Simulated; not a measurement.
## CeO2: relaxation of cell and atoms with revPBE+D3(BJ)

The system is CeO2.

```
Ce O
1.0
     0.00000    2.70365    2.70365
     2.70365    0.00000    2.70365
     2.70365    2.70365    0.00000
Ce O
1 2
Cartesian
  0.0000 0.0000 0.0000
  4.0555 4.0555 4.0555
  1.3518 1.3518 1.3518
```

```
Program             : unnamed code
Task                : relaxation of cell and atoms
Functional          : revPBE
Dispersion          : D3(BJ)
Potentials or basis : built-in PAW
Cutoff              : 420 eV (not typed: the program's choice for these potentials)
k mesh              : 9 × 9 × 9
Occupations         : fermi-dirac, width 0.05 eV
Spin                : collinear spin, ferromagnetic start
Starting moments    : [1.0, 0.0, 0.0] μB
```

- Relaxed volume: 13.37 Å³/atom
- Relaxed cell: a = 3.842 Å, b = 3.842 Å, c = 3.842 Å, α = 60.00°, β = 60.00°, γ = 60.00°
- Space group after relaxing (to 0.05 Å): Fm-3m (No. 225)
- Energy gained by relaxing: 1.6 meV/atom
- Ionic steps: 6
- Pressure after relaxing: 0.0 GPa
- Band gap on the k mesh: 2.02 eV, indirect (least direct gap 2.08 eV)
- Net moment: 0.00 μB per cell
- Absolute moment: 0.00 μB per cell

The path:
```tsv
step	energy change (eV)	largest force (eV/Å)	volume (Å³)
1	0.0000	0.0000	39.53
2	0.0005	0.0000	40.49
3	-0.0029	0.0000	40.10
4	-0.0047	0.0000	40.10
5	-0.0047	0.0000	40.11
6	-0.0047	0.0000	40.11
```

Final structure:
```xyz
3
Lattice="0.0000 2.7170 2.7170 2.7170 0.0000 2.7170 2.7170 2.7170 0.0000" Properties=species:S:1:pos:R:3 pbc="T T T"
Ce    0.0000    0.0000    0.0000
O     4.0755    4.0755    4.0755
O     1.3585    1.3585    1.3585
```

Levels at points of the mesh, in eV from the valence-band top:
Spin up:
| k point | band 10 | band 11 | band 12 | band 13 | band 14 | band 15 |
| --- | --- | --- | --- | --- | --- | --- |
| (0.00, 0.00, 0.00) | -0.54 | -0.54 | -0.54 | 2.32 | 2.32 | 2.32 |
Spin down:
| k point | band 9 | band 10 | band 11 | band 12 | band 13 | band 14 | band 15 | band 16 |
| --- | --- | --- | --- | --- | --- | --- | --- | --- |
| (0.00, 0.00, 0.00) | -3.75 | -0.54 | -0.54 | -0.54 | 2.32 | 2.32 | 2.32 | 2.55 |

Wall time 12 s on 2 threads of Arm Neoverse V2, with other jobs on the host, peak memory 0.36 GiB.

Caveat: the magnetic or orbital state may not be the lowest; odd divisions of the mesh miss points on the zone boundary, where band edges often lie, so the gap on the mesh can be too wide; the plane-wave basis is chosen anew once the cell has moved, so the energies of steps on either side of that aren't comparable; the pressure holds a Pulay correction of +0.5 GPa for the finite cutoff; spin-orbit coupling is left out, which moves the levels of the heavy elements; without U or exact exchange the f levels are misplaced, which can shift volumes; the PAW data sets come from PBE, with cores solved anew for the run's functional, which leaves a small shift of forces and pressure; the starting moments weren't kept. A k mesh can miss the band edges.
